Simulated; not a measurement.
# Calculated quadrupolar parameters for WF6

The cell is a Materials Project structure (computed, not necessarily an observed phase), its atoms then relaxed with r2SCAN in this cell.

```
W F
1.0
     9.38513    0.00000    0.00000
     0.00000    8.53872    0.00000
     0.00000    0.00000    4.96241
W F
4 24
Direct
  0.37229 0.75000 0.58368
  0.12771 0.25000 0.08368
  0.62771 0.25000 0.41632
  0.87229 0.75000 0.91632
  0.73978 0.40235 0.56907
  0.76022 0.59765 0.06907
  0.26022 0.90235 0.43093
  0.23978 0.09765 0.93093
  0.98712 0.75000 0.21626
  0.51288 0.25000 0.71626
  0.01288 0.25000 0.78374
  0.48712 0.75000 0.28374
  0.75729 0.75000 0.61574
  0.74271 0.25000 0.11574
  0.24271 0.25000 0.38426
  0.25729 0.75000 0.88426
  0.98473 0.90177 0.76180
  0.51527 0.09823 0.26180
  0.01527 0.40177 0.23820
  0.48473 0.59823 0.73820
  0.01527 0.09823 0.23820
  0.48473 0.90177 0.73820
  0.98473 0.59823 0.76180
  0.51527 0.40177 0.26180
  0.76022 0.90235 0.06907
  0.73978 0.09765 0.56907
  0.23978 0.40235 0.93093
  0.26022 0.59765 0.43093
```

Sites (sets of like atoms) are named by element and the number of their first atom in this list.

All values are calculated (DFT, r2SCAN, plane waves and PAW, scalar-relativistic, 500 eV cutoff, Γ-centred 3×3×5 k-points, Fermi–Dirac smearing 0.01 eV), not measured.

Conventions: |V_zz| ≥ |V_yy| ≥ |V_xx|, η = (V_xx − V_yy)/V_zz, C_Q = eQV_zz/h. Directions are in the Cartesian axes of the cell vectors above, for the atom listed; none is given where the gradient is under 0.02 or η is above 0.95.

(1) Give the quadrupolar parameters of the distinct sites.

Answers

(1) 

```json
{"site": "W", "first atom": "1", "first shell": "6 F at 1.84 Å", "V_zz (10²¹ V/m²)": "0.80", "η": "0.27", "direction of V_zz (x, y, z)": "-0.56 0.00 0.83"}
{"site": "F5", "first atom": "5", "first shell": "1 W at 1.84 Å", "V_zz (10²¹ V/m²)": "4.69", "η": "0.02", "direction of V_zz (x, y, z)": "0.57 0.71 0.42"}
{"site": "F9", "first atom": "9", "first shell": "1 W at 1.84 Å", "V_zz (10²¹ V/m²)": "4.78", "η": "0.04", "direction of V_zz (x, y, z)": "0.58 0.00 0.82"}
{"site": "F13", "first atom": "13", "first shell": "1 W at 1.84 Å", "V_zz (10²¹ V/m²)": "4.86", "η": "0.07", "direction of V_zz (x, y, z)": "0.58 0.00 0.81"}
{"site": "F17", "first atom": "17", "first shell": "1 W at 1.84 Å", "V_zz (10²¹ V/m²)": "4.69", "η": "0.03", "direction of V_zz (x, y, z)": "0.58 0.71 -0.40"}
```

At F5, F9, F13 and F17 V_zz points along its bond to W (within 2°) in each case.

Without spin–orbit coupling the gradients at and beside W can be off by some per cent, at some sites by more.

Timing: the run behind this (28 atoms in its input) took 2.6 min of wall time on 4 threads of Intel Xeon Platinum 8259CL (Skylake/Cascade Lake), with a peak memory of 2.9 GiB. Command: `dft run input.yaml --threads 4 --pin off --max-ram 8192MiB --backend cpu --events-out ev --progress --plain --runs-dir out`. The host was shared with other jobs. The program was a development build.
